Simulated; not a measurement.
Coordination and ¹⁴N quadrupole coupling in SrAl₂SiN₂O₃

Cell: a computed structure from the Materials Project (it need not be an observed phase).

```cif
data_SrAl2SiN2O3
_symmetry_space_group_name_H-M 'P2_12_12_1'
_symmetry_Int_Tables_number 19
_cell_length_a 4.9796
_cell_length_b 8.1287
_cell_length_c 11.4330
_cell_angle_alpha 90.000
_cell_angle_beta 90.000
_cell_angle_gamma 90.000
loop_
_atom_site_label
_atom_site_type_symbol
_atom_site_symmetry_multiplicity
_atom_site_Wyckoff_symbol
_atom_site_fract_x
_atom_site_fract_y
_atom_site_fract_z
Sr Sr 4 a 0.5112 0.0407 0.1624
Al5 Al 4 a 0.4996 0.6637 0.6613
Al7 Al 4 a 0.9889 0.5283 0.5428
Si Si 4 a 0.9942 0.7017 0.0746
N17 N 4 a 0.2942 0.1574 0.5067
N19 N 4 a 0.3355 0.4818 0.5936
O25 O 4 a 0.6487 0.3689 0.1679
O28 O 4 a 0.1254 0.2913 0.3038
O30 O 4 a 0.0439 0.1522 0.0833
```

One atom of each set is listed.

Level of theory: DFT, r2SCAN, plane waves and PAW, scalar-relativistic, 500 eV cutoff, Γ-centred 5×3×2 k-points, Fermi–Dirac smearing 0.02 eV.

Q(¹⁴N) = 20.44 mb.

Task: Order the N environments from the weakest to the strongest quadrupole coupling.
A. N17: 2 Si at 1.74–1.75 Å, 1 Al at 1.88 Å; also 1 Sr at 2.84 Å
B. N19: 1 Si at 1.73 Å, 2 Al at 1.86 Å; also 2 Sr at 3.06–3.23 Å

Result: B (0.768 MHz, η = 0.90), A (1.28 MHz, η = 0.97).

The largest force is 0.3 eV/Å, so the atoms aren't at the calculated equilibrium and relaxing them would move these values.

Timing: the run behind this (36 atoms in its input) took 4.3 min of wall time on one thread of Arm Neoverse V2. Launch command: `dft run input.yaml --threads 1 --pin off --max-ram 2560MiB --backend cpu --events-out ev --progress --plain --runs-dir out`. The host was shared, so the time is rough. The program was a development build.
